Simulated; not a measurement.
Runs of the program on TiSi. The structure is orthorhombic, space group Amm2 (No. 38). The conventional cell has a = 3.799 Å, b = 3.613 Å, c = 4.279 Å, α = 90.00°, β = 90.00°, γ = 90.00°. Ti (site symmetry mm2) has 8 Si at 2.62 to 2.90 Å and 4 Ti at 2.80 Å as nearest neighbours. Si (site symmetry mm2) is surrounded by 8 Ti at 2.62 to 2.90 Å and 4 Si at 2.80 Å. The cell comes from a database or a generator and needn't be the stable form of this composition.

```csv
level,gap on the mesh (eV),pressure (GPa),relaxed volume (Å³/atom)
revPBE+D4,none,0.0,14.11
PBEsol+D4,none,0.0,13.89
RPBE+D4,none,0.0,14.11
RPBE+D3(BJ),none,0.0,11.65
revPBE+D3(BJ),none,0.0,13.47
PBEsol+D3(BJ),none,0.0,(a)
```

Alike in all rows: task relaxation of cell and atoms; potentials or basis built-in PAW; no spin polarisation; cell relaxed; k mesh 7 × 10 × 10; cutoff (eV) 420; smearing fermi-dirac 0.05 eV.

Problem. Estimate the missing entries.

Solution. (a) 13.50.

Caveats: the plane-wave basis is chosen anew once the cell has moved, so the energies of steps on either side of that aren't comparable; pairwise dispersion overbinds metals, which lowers pressure and volume; the PAW data sets come from PBE, with cores solved anew for the run's functional, which leaves a small shift of forces and pressure; the volume moved by over 15 % (some runs).

A gap of «none» marks a metal or a gap under the smearing width.

Runs at the PBE level aren't shown here.

Wall times with 2 atoms in the input: revPBE+D3(BJ) cell relaxation, 19 s; revPBE+D4 cell relaxation, 20 s; RPBE+D4 cell relaxation, 20 s; PBEsol+D4 cell relaxation, 20 s; PBEsol+D3(BJ) cell relaxation, 20 s; RPBE+D3(BJ) cell relaxation, 24 s. They ran on 2 threads of Arm Neoverse V2. This isn't a like-for-like benchmark. The hosts were shared, and the program was a development build.
